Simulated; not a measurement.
How far is PAW off for Li₃Hg?

```
CELL_PARAMETERS angstrom
0.00000 3.28050 3.28050
3.28050 0.00000 3.28050
3.28050 3.28050 0.00000
ATOMIC_POSITIONS crystal
Li 0.25000 0.25000 0.25000
Li 0.75000 0.75000 0.75000
Li 0.50000 0.50000 0.50000
Hg 0.00000 0.00000 0.00000
```

Atom numbers follow the list: Li1, Li2, Li3, Hg4.

The conventional cell has a = 6.561 Å, b = 6.561 Å, c = 6.561 Å, α = 90.00°, β = 90.00°, γ = 90.00°. Li (atom 1) is surrounded by 4 Li at 2.84 Å and 4 Hg at 2.84 Å. Li (atom 3) is surrounded by 8 Li at 2.84 Å. Hg (atom 4) is surrounded by 8 Li at 2.84 Å.

The cell is COD entry 1539517, as deposited and not checked against the literature; nothing was relaxed. It is an old determination, and later ones may differ.

No spin–orbit coupling, which matters for the heavy atoms here.

Levels of theory: DFT, PBE, PAW with the program's default frozen-core files, scalar-relativistic; DFT, PBE, all-electron PAW with datasets made for the crystal, scalar-relativistic; DFT, PBE, all-electron LAPW, scalar-relativistic.

For PAW: a Γ-centred 10×10×10 k mesh, Fermi–Dirac smearing of 0.08 eV, cutoff 420 eV, no spin polarisation. The crystal-made all-electron datasets (AE datasets) take a cutoff of 260 eV at this cell. LAPW targets a basis error of 0.5 meV/atom. The runs share mesh, smearing and spin set-up. Plane-wave (PAW) pressures include the program's estimate of the Pulay term.

Stress and pressure are positive in compression.

Levels count from the Fermi level.

```tsv
quantity	PAW	AE datasets	LAPW
pressure (GPa)	-0.22	-0.22	-0.22
highest filled level at W (eV)	-0.725	-0.725	-0.725
lowest empty level at W (eV)	4.376	4.376	4.376
highest filled level at U (eV)	-1.251	-1.251	-1.251
lowest empty level at U (eV)	0.232	0.232	0.232
highest filled level at L (eV)	-2.377	-2.376	-2.376
lowest empty level at L (eV)	2.181	2.181	2.181
```

PAW's pressure differs from the LAPW value by about 0.01 GPa or less.

Cost: 3 timed runs behind this (inputs of 4 atoms) took 11 to 29 s of wall time each, on one thread of Arm Neoverse V1. Launch command: `dft run input.yaml --threads 1 --pin off --max-ram 4096MiB --backend cpu --events-out ev --progress --plain --runs-dir out`. The hosts were shared, so the times are rough. The program was a development build.
